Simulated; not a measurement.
Theory: DFT PBE, scalar-relativistic, plane waves, PAW. Settings: cutoff 420 eV, Γ-centred meshes spaced at most about 0.3 Å⁻¹, and about 0.25 Å⁻¹ or finer for metals (2π included), Gaussian smearing. No spin polarisation.

All energies are static (0 K, no zero-point motion).

Two forms of GeP₃ were relaxed alike.

A.

Space group Cm (No. 8). a = 10.948 Å, b = 3.476 Å, c = 3.974 Å, α = 90.00°, β = 93.62°, γ = 90.00°
```tsv
atom	site	symmetry	x	y	z
Ge	2a	m	0.1054	0.0000	0.9642
P	2a	m	0.3808	0.5000	0.0607
P	2a	m	0.4065	0.0000	0.4315
P	2a	m	0.1073	0.5000	0.5436
```

B.

Space group P6_3/mmc (No. 194). a = 6.961 Å, b = 6.961 Å, c = 8.798 Å, α = 90.00°, β = 90.00°, γ = 120.00°
```csv
atom,site,symmetry,x,y,z
Ge,4f,3m.,0.3333,0.6667,0.5895
P,12k,.m.,0.1634,0.3269,0.4412
```

**Question.** Which form is favoured at zero pressure, and by what margin per atom?

**Answer.** B is lower, by 66 meV/atom. A has space group Cm (No. 8), 18.9 Å³/atom and no gap on its mesh; B has space group P6_3/mmc (No. 194), 23.1 Å³/atom and no gap. Counting P atoms around Ge (those within 1.25 times the shortest such distance or 1.15 times the sum of covalent radii; a plus sign parts nearer from farther groups), A has Ge 3+2 and B has Ge 3. A holds P–P chains (shortest 2.21 Å); B holds P–P units of three or more atoms (shortest 2.23 Å). Even the lower one lies +0.08 eV/atom against the reference forms of the elements (uncorrected), so neither is stable at this level. Both come from invented guesses. The lowest form computed isn't among them: it has space group R-3m (No. 166), 18.4 Å³/atom, is reached from a cell as deposited in COD and lies 85 meV/atom below the best shown.

No dispersion correction is applied, so the spacing and binding between layers, chains or molecules are poorly described (Cm), and this can change margins and order among such cells. In Cm an odd number of electrons in the primitive cell allows no gap without spin; a larger cell or a magnetic state could open one. Cells relaxed within their symmetry can be saddle points. Some structure types and database cells were kept out of the candidates from the start, so a known form may be missing.
